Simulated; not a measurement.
A run of the program:

Contents of input.yaml:

```yaml
crystal:
  lattice:
    - [0.0, 2.535, 2.535]
    - [2.535, 0.0, 2.535]
    - [2.535, 2.535, 0.0]
  atoms:
    - { symbol: Se, position: [0.75, 0.75, 0.75] }
    - { symbol: Be, position: [0.0, 0.0, 0.0] }
kpoints:
  mp_grid: { grid: [6, 6, 6] }
scf:
  occupations: { method: fermi_dirac, width: 0.05 }
hamiltonian:
  xc: hse06
  pseudopotentials: { kind: all_electron, datasets: crystal }
output:
  forces: true
  stress: true
```

Potentials or basis: all-electron PAW datasets made for the crystal.

The run is started by

```bash
$ dft run input.yaml --threads 2 --pin off --max-ram 8192MiB --backend cpu --events-out ev --progress --plain --runs-dir out
```

Hardware: 2 threads of Intel(R) Xeon(R) Processor @ 2.50GHz (Skylake/Cascade Lake), on a shared host.

Problem. How long does it take, and how much memory?

Solution. Wall time 100 s on 2 threads of Intel(R) Xeon(R) Processor @ 2.50GHz (Skylake/Cascade Lake) (shared host), peak memory 0.67 GiB. Counts: scf iterations 10, plane waves 537, k points 16, bands 9.
